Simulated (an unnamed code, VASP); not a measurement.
# GeSe in VASP and in the unnamed code

```xyz
2
Lattice="0.0000 2.9124 2.9124 2.9124 0.0000 2.9124 2.9124 2.9124 0.0000" Properties=species:S:1:pos:R:3 pbc="T T T"
Ge    0.0000    0.0000    0.0000
Se    2.9124    2.9124    2.9124
```

Alike in both runs: task single point; functional PBE; k mesh 14 × 14 × 14; occupations gaussian, width 0.1 eV; no spin polarisation.

```csv
,VASP,unnamed code
version,VASP 6.6.1,unnamed code
potentials or method,"VASP PAW PBE potentials, release 64 (Ge_d, Se)","scalar-relativistic, plane waves, PAW"
plane-wave cutoff (eV),520,420
valence electrons in the cell,20,30
```

```csv
,VASP,unnamed code,unnamed code less VASP
gap on the k mesh at the Fermi level (eV),0.19,0.19,+0.002
least direct gap on the mesh (eV),0.19,0.19,+0.002
pressure (GPa),-4.1,-4.1,+0.02
```

With one functional, cell and mesh, what is left measures potentials, basis and numerics. The two sets of potentials don't hold the same shells in valence.

A k mesh can miss the band edges.

How long it took:

- unnamed code: 8.4 s of wall time on 1 thread (processor not recorded), started by `dft run input.yaml --threads 1 --pin off --max-ram 1331MiB --backend cpu --events-out ev --progress --plain --runs-dir out`.

Each time is that of a single run on a host shared with other jobs, which can slow it. A time includes anything else that the run computed. The unnamed code was a development build. These times show the scale of the cost.
